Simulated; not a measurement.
**From band curvature to drive current**

Plane-wave DFT, PBE, scalar-relativistic PAW potentials, cutoff 420 eV, no spin-orbit coupling; no spin polarisation. Relaxed crystals whose conduction band edge is a single valley at Γ; masses by central differences along the Cartesian axes of the standard setting. A star marks a structure that wasn't matched here to a measured phase, so it may never have been made and needn't be stable; unstarred phases aren't always the most stable ones.

```csv
crystal,gap (eV),gap kind,m_x,m_y,m_z (mₑ)
ZnSe (F-43m),1.15,direct,0.0906,0.0906,0.0906
BaCu₂Se₂ (I4/mmm),0.47,direct,0.156,0.156,2.9
MgO (Fm-3m),4.46,direct,0.337,0.337,0.337
ZnIn₂O₄ (Fd-3m)*,1.19,indirect,0.171,0.171,0.171
ZnO (P6_3mc),0.74,direct,0.137,0.137,0.138
```

Task: Take a film 7 nm thick, normal along z, current along x, at 300 K. Work out the injection velocity, the density-of-states capacitance and the confinement shift.

Result: For a non-degenerate gas v_T = √(2k_BT/πm_x) = 5.38×10⁶ cm/s ÷ √(m_x/mₑ); one valley with both spins has C_Q = e²√(m_x m_y)/πħ² = 66.9 μF/cm² × √(m_x m_y)/mₑ; hard walls lift the first subband by ħ²π²/(2m_z t²) = 376 meV nm² ÷ (t² m_z/mₑ).
```tsv
crystal	v_T (10⁷ cm/s)	C_Q (μF/cm²)	shift (meV)
ZnSe (F-43m)	1.79	6.1	85
BaCu₂Se₂ (I4/mmm)	1.36	10.4	3
MgO (Fm-3m)	0.93	22.5	23
ZnIn₂O₄ (Fd-3m)*	1.30	11.4	45
ZnO (P6_3mc)	1.45	9.2	56
```

Task: With a gate oxide of 1 nm equivalent thickness (3.45 μF/cm²), which gives the most current per gate overdrive in the ballistic limit?

Result: The gate capacitance is the series value C_G = 1/(1/C_ox + 1/C_Q), and the current goes as C_G v_T: ZnSe (F-43m) 1.00, ZnO (P6_3mc) 0.93, BaCu₂Se₂ (I4/mmm) 0.90, ZnIn₂O₄ (Fd-3m)* 0.88, MgO (Fm-3m) 0.71 (relative). For an isotropic mass C_G v_T peaks where C_Q = C_ox, at about 0.05 mₑ. This measure doesn't part those within 10 % of the top value: ZnSe (F-43m), ZnO (P6_3mc), BaCu₂Se₂ (I4/mmm). C_Q is the degenerate value and v_T the non-degenerate one; at high drain bias only forward-going states fill, which halves C_Q, while degeneracy raises the velocity, so values within about 10 % of each other aren't ranked. Scattering and the charge centroid are left out, and so are side valleys, which confinement lifts less and can make the lowest. Members with gaps over 3 eV here are hard to dope and contact. Where the shift is under 25 meV (BaCu₂Se₂ (I4/mmm), MgO (Fm-3m)) higher subbands (the second lies three shifts above the first) fill in part at 300 K, so C_Q is larger than given. Semilocal functionals give gaps too small and so, as a rule, masses too light.

Cost: about 11 core-minutes for the runs cited, on Arm Neoverse V1, Arm Neoverse V2, AMD EPYC 9R45 (Zen 5) and other processors (shared hosts).